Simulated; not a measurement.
Crystal: LaNiC2.

```
CELL_PARAMETERS angstrom
3.99680 0.00000 0.00000
0.00000 2.26940 3.05973
0.00000 -2.26940 3.05973
ATOMIC_POSITIONS crystal
La 0.00000 0.00054 0.00054
Ni 0.50000 0.61158 0.61158
C 0.50000 0.15180 0.45108
C 0.50000 0.45108 0.15180
```

The cell is a database's computed one.

| Property | Result |
| --- | --- |
| Program | unnamed code |
| Task | relaxation of cell and atoms |
| Functional | revPBE |
| Potentials or basis | built-in PAW |
| Cutoff | 420 eV (not typed: the program's choice for these potentials) |
| k mesh | 7 × 7 × 7 |
| Occupations | fermi-dirac, width 0.05 eV |
| Spin | collinear spin, ferromagnetic start |
| Starting moments | [0.0, 1.0, 0.0, 0.0] μB |

At the start: volume 13.88 Å³/atom.

How do energy, volume and symmetry change on relaxing?

It ends after 7 steps and the volume is 14.24 Å³/atom (+2.6 %); space group Amm2 (No. 38, to 0.05 Å); moment 0.00 μB per cell.

The path:
| step | energy change (eV) | largest force (eV/Å) | volume (Å³) |
| --- | --- | --- | --- |
| 1 | 0.0000 | 0.2219 | 55.51 |
| 2 | -0.0149 | 0.0659 | 56.85 |
| 3 | -0.0165 | 0.0365 | 56.95 |
| 4 | -0.0168 | 0.0102 | 56.96 |
| 5 | -0.0185 | 0.0108 | 56.96 |
| 6 | -0.0185 | 0.0032 | 56.96 |
| 7 | -0.0185 | 0.0032 | 56.96 |

Final structure:
```
La Ni C
1.0
     4.01700    0.00000    0.00000
     0.00000    2.29563    3.08860
     0.00000   -2.29563    3.08860
La Ni C
1 1 2
Direct
  0.00000 0.99986 0.99986
  0.50000 0.61252 0.61252
  0.50000 0.15261 0.45000
  0.50000 0.45000 0.15261
```

Caveat: the plane-wave basis is chosen anew once the cell has moved, so the energies of steps on either side of that aren't comparable; the PAW data sets come from PBE, with cores solved anew for the run's functional, which leaves a small shift of forces and pressure; the starting moments weren't kept.

The revPBE cell relaxation behind this (4 atoms in its input) took 95 s (wall time) on 2 threads of Intel Xeon Platinum 8175M (Skylake/Cascade Lake), with a peak memory of 0.55 GiB. The command was `dft run input.yaml --threads 2 --pin off --max-ram 5632MiB --backend cpu --events-out ev --progress --plain --runs-dir out`. The host was shared, and the program was a development build.
